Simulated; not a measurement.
**ZrSe2: a two-dimensional strain map**

The task, for ZrSe2: strain the cell in the xy plane and along z independently.

The COD entry's cell or inner coordinates are ideal or old and differ from later refinements, so a difference from it is no clean test against experiment.

Computed with an electronic-structure code (DFT r2SCAN, scalar-relativistic, plane waves, PAW, unless a step's input says otherwise).

### Step 1. The structure to begin with

The structure is trigonal, space group P-3m1 (No. 164). Conventional cell: a = 3.798 Å, b = 3.798 Å, c = 6.192 Å, α = 90.00°, β = 90.00°, γ = 120.00°. Around Zr (site symmetry -3m) lie 6 Se at 2.68 Å. Se (site symmetry 3m) has 3 Zr at 2.68 Å as nearest neighbours.

Structure file:

```cif
data_structure
_symmetry_space_group_name_H-M 'P 1'
_symmetry_Int_Tables_number 1
_cell_length_a 3.7980
_cell_length_b 3.7980
_cell_length_c 6.1920
_cell_angle_alpha 90.000
_cell_angle_beta 90.000
_cell_angle_gamma 120.000
_cell_volume 77.35
loop_
_atom_site_label
_atom_site_type_symbol
_atom_site_fract_x
_atom_site_fract_y
_atom_site_fract_z
_atom_site_occupancy
Zr1 Zr 0.00000 0.00000 0.00000 1
Se1 Se 0.33333 0.66667 0.25000 1
Se2 Se 0.66667 0.33333 0.75000 1
```

The structure comes from the Crystallography Open Database.

### Step 2. Quick check of gap, pressure and forces

The input, input.yaml:

```yaml
crystal:
  lattice:
    - [3.7979980586, 0.0, 0.0]
    - [-1.8989990293, 3.2891628022, 0.0]
    - [0.0, 0.0, 6.192]
  atoms:
    - { symbol: Zr, position: [0.0, 0.0, 0.0] }
    - { symbol: Se, position: [0.3333333333, 0.6666666667, 0.25] }
    - { symbol: Se, position: [0.6666666667, 0.3333333333, 0.75] }
basis:
  ecutwfc: 500
kpoints:
  mp_grid: { grid: [6, 6, 4] }
hamiltonian:
  xc: r2scan
scf:
  occupations: { method: gaussian, width: 0.1 }
output:
  forces: true
  stress: true
  eigenvalues: true
```

Launch:

```
$ dft run input.yaml --threads 1 --pin off --max-ram 1228MiB --backend cpu --events-out ev --progress --plain --runs-dir out
```

The log of the run (excerpt; [...] marks lines left out):

```text
[...]
SCF converged after 7 iterations
Free energy (F): -15155.996392 eV
[...]
E sigma→0 (E₀):  -15155.996392 eV
Entropy (-TS):   -0.000000 eV (-0.000 meV/atom)
Fermi energy:    8.794383 eV
[...]
--- Forces (eV/Å), atoms counted from 1 ---
  atom   1  Zr    -0.00000000     0.00000000     0.00000000
  atom   2  Se     0.00000000     0.00000000     0.14171278
  atom   3  Se    -0.00000000    -0.00000000    -0.14171278
[...]
--- Stress (GPa, compression-positive) ---
        1.323632       0.000000       0.000000
        0.000000       1.323632      -0.000000
        0.000000      -0.000000       1.788952
  P = ⅓ Tr σ = 1.4787 GPa (14.787 kbar)
--- Band table (eV; the first three rows and the last of 24) ---
  k-point 0: bands = ["-42.7217", "-39.1209", "-39.1209", "-39.1208", "-39.1208", "-39.1145", "-39.1143", "-39.1117", "-39.1117", "-39.1115", "-39.1115", "-20.0614", "-19.9454", "-19.9454", "-5.2167", "-3.8973", "3.7136", "5.6240", "5.6240", "8.3932", "8.3932", "8.4649", "9.8102", [...]
[...]
```

It took 5.2 s on 1 thread of an x86-64 CPU, shared host; peak memory 0.67 GiB.

No relaxation comes first: the listed cell is the starting point.

### Step 3. The reference: the undisturbed cell on the scan's mesh

Changes to input.yaml since step 2:

```diff
@@ -12,3 +12,3 @@
 kpoints:
-  mp_grid: { grid: [6, 6, 4] }
+  mp_grid: { grid: [9, 9, 6] }
 hamiltonian:
@@ -16,3 +16,3 @@
 scf:
-  occupations: { method: gaussian, width: 0.1 }
+  occupations: { method: gaussian, width: 0.05 }
 output:
```

Launch:

```
$ dft run input.yaml --threads 1 --pin off --max-ram 1228MiB --backend cpu --events-out ev --progress --plain --runs-dir out
```

The log of the run (excerpt; [...] marks lines left out):

```text
Warning: RAYON_NUM_THREADS=1 ignored (pool sized by the plan → 1); use --threads N
[...]
Pseudopotentials: kind: paw
Pseudopotential: Zr, paw, valence charge 12, recommended cutoff 500 eV (meta_gga), Zr.paw
Pseudopotential: Se, paw, valence charge 16, recommended cutoff 500 eV (meta_gga), Se.paw
Functional definition: r2SCAN
[...]
Crystal: 3 atoms, lattice volume = 77.352 Å³
Basis set: ecut = 500 eV, 1967 PW (Γ), exchange–correlation on 120×120×192 points (64 copies of the dense FFT grid, shifted against one another)
Bands: 27, of which v1, the nominal top of the filled ones, is band 22 counted from 1 (21 counted from 0)
Symmetry: 12 space group operations
Space group: P-3m1 (ITA 164), of the structure as read, at distance tolerance 4.3e-5 Å
k-points: 62 of 486
[...]
SCF iter   1: F=—  HF=-15156.016580 eV  |F-HF|=—  |Δ(HF+E_count)|=         —  Δρ=1.00e-2  dr2=2.20e-1  dr2_τ=2.31e-2  ethr=1.77e-3  ⟨swp⟩=5.8  Hψ=6383  notcnv=0
[...]
SCF iter   7: F=-15156.008722 eV  HF=-15156.008722 eV  |F-HF|=6.55e-9  |Δ(HF+E_count)|=   2.15e-7  Δρ=4.31e-6  dr2=3.55e-8  dr2_τ=1.73e-9  ethr=2.27e-10  ⟨swp⟩=5.3  Hψ=6981  notcnv=0
[...]
SCF converged after 7 iterations
Free energy (F): -15156.008722 eV
[...]
E sigma→0 (E₀):  -15156.008722 eV
Fermi energy:    8.816332 eV
[...]
--- Forces (eV/Å), atoms counted from 1 ---
  atom   1  Zr    -0.00000000     0.00000000     0.00000000
  atom   2  Se     0.00000000     0.00000000     0.15068011
  atom   3  Se     0.00000000    -0.00000000    -0.15068011
[...]
--- Stress (GPa, compression-positive) ---
        1.176795       0.000000       0.000000
        0.000000       1.176795      -0.000000
        0.000000      -0.000000       1.852990
  P = ⅓ Tr σ = 1.4022 GPa (14.022 kbar)
--- Band table (eV; the first three rows and the last of 62) ---
[... band rows left out ...]
[...]
```

It took 8.1 s on 1 thread of an x86-64 CPU, shared host; peak memory 0.72 GiB.

Reference values: F = -15156.0087 eV; pressure 1.40 GPa; largest force 0.151 eV/Å; gap on the mesh 0.72 eV.

### Step 4. The scan: a two-dimensional strain map

The cell is strained by p along both x and y and by q along z, with fractional coordinates fixed.

### Step 5. At p = -0.050, q = -0.050

Changes to input.yaml since step 3:

```diff
@@ -2,5 +2,5 @@
   lattice:
-    - [3.7979980586, 0.0, 0.0]
-    - [-1.8989990293, 3.2891628022, 0.0]
-    - [0.0, 0.0, 6.192]
+    - [3.6080981556, 0.0, 0.0]
+    - [-1.8040490778, 3.1247046621, 0.0]
+    - [0.0, 0.0, 5.8824]
   atoms:
```

Launch:

```
$ dft run input.yaml --threads 1 --pin off --max-ram 1228MiB --backend cpu --events-out ev --progress --plain --runs-dir out
```

The log of the run (excerpt; [...] marks lines left out):

```text
Warning: RAYON_NUM_THREADS=1 ignored (pool sized by the plan → 1); use --threads N
[...]
Pseudopotentials: kind: paw
Pseudopotential: Zr, paw, valence charge 12, recommended cutoff 500 eV (meta_gga), Zr.paw
Pseudopotential: Se, paw, valence charge 16, recommended cutoff 500 eV (meta_gga), Se.paw
Functional definition: r2SCAN
[...]
Crystal: 3 atoms, lattice volume = 66.320 Å³
Basis set: ecut = 500 eV, 1713 PW (Γ), exchange–correlation on 108×108×180 points (64 copies of the dense FFT grid, shifted against one another)
Bands: 27, of which v1, the nominal top of the filled ones, is band 22 counted from 1 (21 counted from 0)
Symmetry: 12 space group operations
Space group: P-3m1 (ITA 164), of the structure as read, at distance tolerance 4.0e-5 Å
k-points: 62 of 486
[...]
SCF iter   1: F=—  HF=-15155.335898 eV  |F-HF|=—  |Δ(HF+E_count)|=         —  Δρ=1.02e-2  dr2=1.74e-1  dr2_τ=3.37e-2  ethr=1.77e-3  ⟨swp⟩=6.0  Hψ=6596  notcnv=0
[...]
SCF iter   7: F=-15155.364187 eV  HF=-15155.364187 eV  |F-HF|=6.32e-9  |Δ(HF+E_count)|=   1.66e-7  Δρ=5.47e-6  dr2=4.01e-8  dr2_τ=1.28e-9  ethr=2.27e-10  ⟨swp⟩=5.9  Hψ=7100  notcnv=0
[...]
SCF converged after 7 iterations
Free energy (F): -15155.364187 eV
[...]
E sigma→0 (E₀):  -15155.364187 eV
Fermi energy:    11.072437 eV
[...]
--- Forces (eV/Å), atoms counted from 1 ---
  atom   1  Zr     0.00000000    -0.00000000     0.00000000
  atom   2  Se     0.00000000    -0.00000000     2.24229870
  atom   3  Se    -0.00000000     0.00000000    -2.24229870
[...]
--- Stress (GPa, compression-positive) ---
       19.807555       0.000000       0.000000
        0.000000      19.807555       0.000000
        0.000000       0.000000      18.787076
  P = ⅓ Tr σ = 19.4674 GPa (194.674 kbar)
--- Band table (eV; the first three rows and the last of 62) ---
[... band rows left out ...]
[...]
```

It took 8 s on 1 thread of an x86-64 CPU, shared host; peak memory 0.66 GiB.

### Step 6. p = -0.050, q = 0.000

Changes to input.yaml since step 5:

```diff
@@ -4,3 +4,3 @@
     - [-1.8040490778, 3.1247046621, 0.0]
-    - [0.0, 0.0, 5.8824]
+    - [0.0, 0.0, 6.192]
   atoms:
```

Launch:

```
$ dft run input.yaml --threads 1 --pin off --max-ram 1228MiB --backend cpu --events-out ev --progress --plain --runs-dir out
```

The log of the run (excerpt; [...] marks lines left out):

```text
[...]
SCF converged after 7 iterations
Free energy (F): -15155.674570 eV
[...]
E sigma→0 (E₀):  -15155.674570 eV
Entropy (-TS):   -0.000000 eV (-0.000 meV/atom)
Fermi energy:    10.231291 eV
[...]
--- Forces (eV/Å), atoms counted from 1 ---
  atom   1  Zr     0.00000000     0.00000000     0.00000000
  atom   2  Se     0.00000000    -0.00000000     1.24664603
  atom   3  Se    -0.00000000     0.00000000    -1.24664603
[...]
--- Stress (GPa, compression-positive) ---
       14.033867      -0.000000       0.000000
       -0.000000      14.033867       0.000000
        0.000000       0.000000       9.904709
  P = ⅓ Tr σ = 12.6575 GPa (126.575 kbar)
--- Band table (eV; the first three rows and the last of 62) ---
  k-point 0: bands = ["-40.8275", "-37.7818", "-37.7818", "-37.7817", "-37.7817", "-37.7746", "-37.7741", "-37.7686", "-37.7686", "-37.7684", "-37.7684", "-18.2836", "-18.0837", "-18.0837", "-4.2583", "-2.7318", "4.6126", "7.0379", "7.0379", "9.7192", "10.1028", "10.1028", "11.3880", [...]
[...]
```

It took 8.1 s on 1 thread of an x86-64 CPU, shared host; peak memory 0.67 GiB.

### Step 7. At p = -0.050, q = 0.050

Changes to input.yaml since step 6:

```diff
@@ -4,3 +4,3 @@
     - [-1.8040490778, 3.1247046621, 0.0]
-    - [0.0, 0.0, 6.192]
+    - [0.0, 0.0, 6.5016]
   atoms:
```

Launch:

```
$ dft run input.yaml --threads 1 --pin off --max-ram 1228MiB --backend cpu --events-out ev --progress --plain --runs-dir out
```

The log of the run (excerpt; [...] marks lines left out):

```text
Warning: RAYON_NUM_THREADS=1 ignored (pool sized by the plan → 1); use --threads N
[...]
Pseudopotentials: kind: paw
Pseudopotential: Zr, paw, valence charge 12, recommended cutoff 500 eV (meta_gga), Zr.paw
Pseudopotential: Se, paw, valence charge 16, recommended cutoff 500 eV (meta_gga), Se.paw
Functional definition: r2SCAN
[...]
Crystal: 3 atoms, lattice volume = 73.301 Å³
Basis set: ecut = 500 eV, 1907 PW (Γ), exchange–correlation on 108×108×192 points (64 copies of the dense FFT grid, shifted against one another)
Bands: 27, of which v1, the nominal top of the filled ones, is band 22 counted from 1 (21 counted from 0)
Symmetry: 12 space group operations
Space group: P-3m1 (ITA 164), of the structure as read, at distance tolerance 4.2e-5 Å
k-points: 62 of 486
[...]
SCF iter   1: F=—  HF=-15155.802628 eV  |F-HF|=—  |Δ(HF+E_count)|=         —  Δρ=1.08e-2  dr2=2.61e-1  dr2_τ=2.50e-2  ethr=1.77e-3  ⟨swp⟩=5.9  Hψ=6531  notcnv=0
[...]
SCF iter   7: F=-15155.803638 eV  HF=-15155.803638 eV  |F-HF|=4.33e-9  |Δ(HF+E_count)|=   2.38e-7  Δρ=5.51e-6  dr2=4.36e-8  dr2_τ=2.76e-9  ethr=2.27e-10  ⟨swp⟩=9.1  Hψ=7440  notcnv=0
[...]
SCF converged after 7 iterations
Free energy (F): -15155.803638 eV
[...]
E sigma→0 (E₀):  -15155.803446 eV
Entropy (-TS):   -0.000384 eV (-0.128 meV/atom)
Fermi energy:    9.492968 eV
[...]
--- Forces (eV/Å), atoms counted from 1 ---
  atom   1  Zr     0.00000000    -0.00000000     0.00000000
  atom   2  Se     0.00000000    -0.00000000     0.29511030
  atom   3  Se    -0.00000000     0.00000000    -0.29511030
[...]
--- Stress (GPa, compression-positive) ---
        9.608455      -0.000000      -0.000000
       -0.000000       9.608455      -0.000000
       -0.000000      -0.000000       2.126388
  P = ⅓ Tr σ = 7.1144 GPa (71.144 kbar)
--- Band table (eV; the first three rows and the last of 62) ---
[... band rows left out ...]
[...]
```

Run time: 8 s. Hardware: 1 thread of an x86-64 CPU, shared host; peak memory 0.68 GiB.

[end of part 1 of 2]
